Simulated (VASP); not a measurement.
Set up this calculation in VASP 6.6.1, as the native input.

```
Task                   : single point
Functional             : PBE
Dispersion             : D3(BJ)
Potentials or basis    : VASP PAW PBE potentials, release 64 (Be, Co)
Cutoff                 : 520 eV
k mesh                 : 22 × 22 × 22
Occupations            : gaussian, width 0.1 eV
Spin                   : collinear spin, typed start
Starting moments       : [0.0, -0.42] μB
Dipole correction      : no
Further INCAR settings : ALGO = Fast; EDIFF = 1e-06; NBANDS = 16
```

The structure of BeCo lies in POSCAR:

```
BeCo
1.0
    2.5587052309      0.0000000000      0.0000000000
    0.0000000000      2.5587052309      0.0000000000
    0.0000000000      0.0000000000      2.5587052309
Be Co
1 1
Direct
    0.0000000000      0.0000000000      0.0000000000
    0.5000000000      0.5000000000      0.5000000000
```

The cell comes from a database or a generator and needn't be the stable form of this composition.

These files were run (other wordings do the same):

INCAR

```
SYSTEM = BeCo
PREC = Accurate
ENCUT = 520
EDIFF = 1E-6
ISMEAR = 0
SIGMA = 0.1
LREAL = .False.
LASPH = .True.
NELM = 150
ALGO = Fast
ISIF = 2
LWAVE = .False.
LCHARG = .False.
ISPIN = 2
MAGMOM = 0 -0.42
LORBIT = 11
LMAXMIX = 4
GGA = PE
IVDW = 12
NBANDS = 16
```

KPOINTS

```
Automatic mesh
0
Gamma
  22 22 22
  0 0 0
```

Potentials or basis: VASP PAW PBE potentials, release 64 (Be, Co).

Command:

```console
$ cat potpaw_PBE.64/Be/POTCAR potpaw_PBE.64/Co/POTCAR > POTCAR
$ mpirun -np 1 vasp_std > vasp.out
```

Results of the run:

```yaml
Pressure: -0.4 GPa
Band_gap_on_the_k_mesh: none (metal or under the smearing width)
Net_moment: -0.35 μB per cell
Site_moments: Be +0.02; Co -0.37 μB
Valence_electrons_inside_the_program's_atomic_spheres: Be 1.24; Co 8.56
Dispersion_energy_per_atom: -0.432 eV
```

Caveat: pairwise dispersion overbinds metals, which lowers pressure and volume.

Run time: 110 s on 1 thread of Intel(R) Xeon(R) Platinum 8488C (Sapphire Rapids) (shared host), peak memory 0.27 GiB.
